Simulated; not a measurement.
**In2Au: the effect of functional**

In2Au:

```
Au In
1.0
     0.00000    3.25100    3.25100
     3.25100    0.00000    3.25100
     3.25100    3.25100    0.00000
Au In
1 2
Direct
  0.00000 0.00000 0.00000
  0.75000 0.75000 0.75000
  0.25000 0.25000 0.25000
```

Alike in all runs:

```yaml
Program: an electronic-structure code
Task: band structure
Potentials_or_basis: built-in PAW
k_mesh: 4 × 4 × 4
Occupations: fermi-dirac, width 0.05 eV
Spin: no spin polarisation
```

One run gave: pressure 1.2 GPa. Which functional did it use?
A. r2SCAN
B. LDA
C. PBEsol

C.

| functional | cutoff | pressure (GPa) |
| --- | --- | --- |
| LDA | 420 eV (not typed: the program's choice for these potentials) | -1.2 |
| PBEsol | 420 eV (not typed: the program's choice for these potentials) | 1.2 |
| r2SCAN | 500 eV (not typed: the program's choice for these potentials) | 2.7 |

Caveats: all runs use coarse meshes; the PAW data sets come from PBE, with cores solved anew for the run's functional, which leaves a small shift of forces and pressure.

Wall time of the runs with 3 atoms in the input: PBEsol band structure, 5 s; LDA band structure, 7.3 s; r2SCAN band structure, 9.8 s. They ran on 2 threads of Intel Xeon Platinum 8259CL (Skylake/Cascade Lake). This isn't a like-for-like benchmark. The hosts were shared, and the program was a development build.
